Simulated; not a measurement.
Runs of the program on MnAu. The structure is cubic, space group Pm-3m (No. 221). The conventional cell has a = 3.208 Å, b = 3.208 Å, c = 3.208 Å, α = 90.00°, β = 90.00°, γ = 90.00°. Au (site symmetry m-3m) has 8 Mn at 2.78 Å as nearest neighbours. Mn (site symmetry m-3m) has 8 Au at 2.78 Å as nearest neighbours. The cell comes from a database or a generator and needn't be the stable form of this composition.

```csv
task,level,potentials or basis,spin,U,cutoff (eV),basis error allowed,gap on the mesh (eV),pressure (GPa),moment (μB)
density of states,PBEsol+U,"all-electron LAPW, scalar-relativistic","collinear, ferromagnetic start","Au d U = 2 eV, Mn d U = 2 eV",252,0.001 eV/atom,none,(d),(b)
band structure,LDA,"all-electron LAPW, scalar-relativistic","collinear, ferromagnetic start",-,252,0.001 eV/atom,-,(c),3.96
single point,PBEsol,"all-electron LAPW, scalar-relativistic",off,-,252,0.001 eV/atom,none,-24.5,-
band structure,PBEsol,"all-electron LAPW, inner shells corrected to Dirac's equation","collinear, ferromagnetic start",-,252,0.001 eV/atom,-,-6.0,4.06
band structure,PBEsol,all-electron PAW datasets made for the crystal,"collinear, ferromagnetic start",-,260,-,-,(a),4.06
density of states,PBEsol+U,"all-electron LAPW, scalar-relativistic","collinear, ferromagnetic start","Au d U = 8 eV, Mn d U = 8 eV",252,0.001 eV/atom,none,15.2,4.89
density of states,PBEsol+U,"all-electron LAPW, scalar-relativistic","collinear, ferromagnetic start","Au d U = 6 eV, Mn d U = 6 eV",252,0.001 eV/atom,none,11.1,4.77
```

Alike in all rows: cell as given; k mesh 8 × 8 × 8; smearing fermi-dirac 0.05 eV.

Q: Estimate the missing entries.

A: (a) -6.1; (b) 4.43; (c) -11.7; (d) 0.9.

Caveats: the magnetic state may not be the lowest (some runs); U is the effective U less J, on atomic orbitals that reach past the spheres (some runs); the U is typed as a test and isn't derived for this compound (some runs).

A k mesh can miss the band edges, and the runs leave out spin-orbit coupling on Au.

A gap of «none» marks a metal or a gap under the smearing width.

Not every run made on this cell is shown here.

Cost: 7 timed runs behind this (inputs of 2 atoms) took 6.5 to 24 s of wall time each (median 21 s), on 2 threads of various AMD EPYC and Arm Neoverse processors. Of these: PBEsol single point, 6.5 s; LDA band structure, 19 s; PBEsol band structure (2 runs), 15 to 23 s each. Launch command: `dft run input.yaml --threads 2 --pin off --max-ram 6144MiB --backend cpu --events-out ev --progress --plain --runs-dir out`. The times give a sense of scale, and aren't a controlled comparison. The hosts were shared, and the program was a development build.
